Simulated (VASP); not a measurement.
# NiS under changes of volume

One of the cells (13.834 Å³/atom); the others are scaled copies at fixed shape and fractional positions:

```xyz
4
Lattice="3.4477 0.0000 0.0000 -1.7238 2.9858 0.0000 0.0000 0.0000 5.3754" Properties=species:S:1:pos:R:3 pbc="T T T"
Ni    0.0000    0.0000    2.6877
Ni    0.0000    0.0000    0.0000
S     1.7238    0.9953    4.0315
S     0.0000    1.9905    1.3438
```

- Program: VASP 6.6.1
- Functional: PBEsol
- Potentials or basis: VASP PAW PBE potentials, release 64 (Ni, S)
- Cutoff: 520 eV
- k mesh: 9 × 9 × 5
- Occupations: fermi-dirac, width 0.05 eV
- Spin: collinear spin, ferromagnetic start
- Starting moments: [1.0, 1.0, 0.0, 0.0] μB

| volume (Å³/atom) | energy over the lowest point (meV/atom) | pressure (GPa) |
| --- | --- | --- |
| 12.749 | 0.00 | 0.3 |
| 13.020 | 2.25 | -2.9 |
| 13.291 | 9.59 | -5.8 |
| 13.834 | 37.26 | -10.5 |
| 14.105 | 56.65 | -12.4 |
| 14.376 | ? | ? |

**Question.** What does the run at 14.376 Å³/atom give?

**Answer.** Energy over the lowest point 79.17 meV/atom; pressure -14.2 GPa.

Worked out: A Birch-Murnaghan fit of order 3 (a polynomial in V^(-2/3)) to the other rows has its minimum at 12.77 Å³/atom with B0 = V·E''(V) = 157 GPa and B' = 4.5 at fixed shape and positions, which overstates the stiffness. It gives 79.19 meV/atom at 14.376 Å³/atom, against the run's 79.17, and -dE/dV = -14.2 GPa, against -14.2.

Energies are extrapolated to zero smearing.

Caveats: the PAW data sets were made with another functional, which shifts forces and pressure a little.

Timing: 6 timed runs behind this (PBEsol equation of state; inputs of 4 atoms) needed 94 s to 1.8 min of wall time each (median 1.7 min), on one MPI rank of Intel Xeon Platinum 8488C (Sapphire Rapids). Launch command: `mpirun -np 1 vasp_std > vasp.out`. The hosts were shared with other jobs, which can slow a run.
